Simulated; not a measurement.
# MgTe: the effect of functional

MgTe:

```xyz
2
Lattice="0.0000 3.2954 3.2954 3.2954 0.0000 3.2954 3.2954 3.2954 0.0000" Properties=species:S:1:pos:R:3 pbc="T T T"
Te    1.6477    1.6477    1.6477
Mg    0.0000    0.0000    0.0000
```

The cell comes from a database or a generator and needn't be the stable form of this composition.

The cell isn't the ideal one: volume scaled by 1.06.

Alike in all runs:

| Property | Result |
| --- | --- |
| Program | unnamed code |
| Task | single point |
| Potentials or basis | all-electron LAPW, scalar-relativistic |
| Basis error allowed | 0.001 eV/atom |
| k mesh | 7 × 7 × 7 |
| Occupations | fermi-dirac, width 0.05 eV |
| Spin | no spin polarisation |

One run gave: gap on the mesh 2.84 eV; pressure -1.9 GPa. Which functional did it use?
A. LDA
B. PBEsol
C. r2SCAN

C.

```tsv
functional	cutoff	gap on the mesh (eV)	pressure (GPa)
LDA	189 eV (chosen from the basis error)	1.94	-3.2
PBEsol	189 eV (chosen from the basis error)	2.06	-2.2
r2SCAN	188 eV (chosen from the basis error)	2.84	-1.9
```

Caveats: spin-orbit coupling is left out, which moves the levels of the heavy elements.

Wall time of the runs with 2 atoms in the input: LDA single point, 16 s; PBEsol single point, 18 s; r2SCAN single point, 23 s. They ran on one thread of Intel Xeon at 2.5 GHz (Skylake/Cascade Lake). Each time covers all that its run computed. The hosts were shared with other jobs. The program was a development build.
